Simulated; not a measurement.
**CuSe2 (Pnnm): zero-pressure volume and bulk modulus with revPBE + D4**

The task here is to estimate one member of a computed series from the others.

Computed with an electronic-structure code (DFT revPBE + D4, scalar-relativistic, plane waves, PAW, unless a step's input says otherwise).

1 further run of the same task is left out (set aside as unsound or not needed). Runs told in other sessions of the task aren't counted.

## Starting point

It takes space group Pnnm (No. 58, orthorhombic). Conventional cell: a = 4.996 Å, b = 6.173 Å, c = 3.781 Å, α = 90.00°, β = 90.00°, γ = 90.00°. Cu (site symmetry 2/m) has 6 Se at 2.55 to 2.56 Å in its first shell of neighbours. Around Se (site symmetry m) lie 1 Se at 2.37 Å and 3 Cu at 2.55 to 2.56 Å.

Structure file:

```cif
data_structure
_symmetry_space_group_name_H-M 'Pnnm'
_symmetry_Int_Tables_number 58
_cell_length_a 4.9957
_cell_length_b 6.1728
_cell_length_c 3.7809
_cell_angle_alpha 90.000
_cell_angle_beta 90.000
_cell_angle_gamma 90.000
_cell_volume 116.59
loop_
_atom_site_label
_atom_site_type_symbol
_atom_site_symmetry_multiplicity
_atom_site_Wyckoff_symbol
_atom_site_fract_x
_atom_site_fract_y
_atom_site_fract_z
_atom_site_occupancy
Cu1 Cu 2 a 0.00000 0.00000 0.00000 1
Se1 Se 4 g 0.18961 0.38449 0.00000 1
```

An earlier run on this cell at PBE gave 2.04 GPa at 19.432 Å³/atom (6×4×6 mesh), a metal on this mesh, no moment left.

The first run:

input.yaml

```yaml
crystal:
  lattice:
    - [4.9957248982, 0.0, 0.0]
    - [0.0, 6.1727893693, 0.0]
    - [0.0, 0.0, 3.7809382223]
  atoms:
    - { symbol: Cu, position: [0.0, 0.0, 0.0], spin: 0.05 }
    - { symbol: Cu, position: [0.5, 0.5, 0.5], spin: 0.05 }
    - { symbol: Se, position: [0.1896091876, 0.3844940268, 0.0] }
    - { symbol: Se, position: [0.8103908124, 0.6155059732, 0.0] }
    - { symbol: Se, position: [0.6896091876, 0.1155059732, 0.5] }
    - { symbol: Se, position: [0.3103908124, 0.8844940268, 0.5] }
basis:
  ecutwfc: 420
  ecutrho_ratio: 4
kpoints:
  mp_grid: { grid: [6, 4, 6] }
hamiltonian:
  xc: revpbe
  dispersion: d4
scf:
  occupations: { method: gaussian, width: 0.05 }
output:
  forces: true
  stress: true
  eigenvalues: true
  populations: true
magnetization:
  spin_polarized: true
relax:
  f_tol: 0.02
  max_steps: 40
  cell: { stress_tol: 0.2, fix: [volume] }
checkpoint:
  read: start.run
  write: ck
  compress: false
  write_wavefunctions: false
  write_every: 100000
```

start.run holds the state of a PBE run on this cell.

Command:

```bash
dft run input.yaml --threads 4 --pin off --max-ram 8192MiB --backend cpu --events-out ev --progress --plain --runs-dir out
```

Steps of the session up to this table: At the given cell; Stepping to 19.083 Å³/atom; Stepping to 18.728 Å³/atom; Volume × 0.98 of the new zero; Volume × 1.02 of the new zero; Volume × 0.96 of the new zero; Volume × 1.04 of the new zero.

One of the session's tables, all rows but one given; the rest of the session is left out.

It belongs to the step «Energy and pressure against volume». 

| volume (Å³/atom) | energy (meV/atom) | pressure (GPa) |
| --- | --- | --- |
| 17.978 | 8.17 | 3.63 |
| 18.353 | ? | ? |
| 18.728 | 0.00 | 0.01 |
| 19.102 | 1.80 | -1.50 |
| 19.477 | 6.92 | -2.83 |

Q: Estimate the row for volume (Å³/atom) = 18.353 from the others.

Worked estimate for «energy (meV/atom)». A straight line through the neighbours (17.978, 8.17) and (18.728, 0.00) gives 8.17 + (0.00 − 8.17) × (18.353 − 17.978) / (18.728 − 17.978) = 4.08; a parabola fitted to 3 rows on both sides gives 2.12.

**Answer.** energy (meV/atom): 1.97; pressure (GPa): 1.72. In «energy (meV/atom)» the line misses by +2.11 and the parabola by +0.15.

Limits of these values: Warnings in the runs' records: seeded moment not kept.

Time and hardware: 8 of the runs behind this (inputs of 6 atoms) needed 34 to 49 s of wall time each (median 47 s), on 4 threads of Arm Neoverse V2. Among them: PBE fixed-volume relaxation, 41 s. The hosts were shared with other jobs. The program was a development build.
